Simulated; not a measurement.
Crystal: NdH2.

```
Nd H
1.0
     0.00000    2.73500    2.73500
     2.73500    0.00000    2.73500
     2.73500    2.73500    0.00000
Nd H
1 2
Direct
  0.00000 0.00000 0.00000
  0.75000 0.75000 0.75000
  0.25000 0.25000 0.25000
```

Alike in all runs: program unnamed; functional PBEsol; potentials or basis built-in PAW; cutoff 420 eV (not typed: the program's choice for these potentials); k mesh 8 × 8 × 8; occupations fermi-dirac, width 0.05 eV.

Starts and where they ended:

```tsv
start	free energy over the lowest (meV/atom)	net moment (μB)	site or absolute moments (μB)	gap
collinear spin, ferromagnetic start of up to 3 μB	0.0	3.76	Nd +3.16; H +0.01	none (metal or under the smearing width)
collinear spin, ferromagnetic start of up to 4.5 μB	0.0	3.76	Nd +3.16; H +0.01	none (metal or under the smearing width)
collinear spin, random start of up to 1.78 μB	0.0	3.76	Nd +3.16; H +0.01	none (metal or under the smearing width)
no spin polarisation	584.0	-	-	none (metal or under the smearing width)
```

Allowing spin polarisation gains 584 meV/atom. A still lower state may exist.

Caveats: without U or exact exchange the f levels are misplaced, which can close gaps and shift moments and volumes; the magnetic or orbital state may not be the lowest (some runs); spin-orbit coupling is left out, which moves the levels of the heavy elements (some runs).

Timing: 4 timed runs behind this (PBEsol single point; inputs of 3 atoms) took 0.96 to 4.7 s of wall time each, on 2 threads of Arm Neoverse V2. Launch command: `dft run input.yaml --threads 2 --pin off --max-ram 5632MiB --backend cpu --events-out ev --progress --plain --runs-dir out`. The hosts were shared with other jobs. The program was a development build.
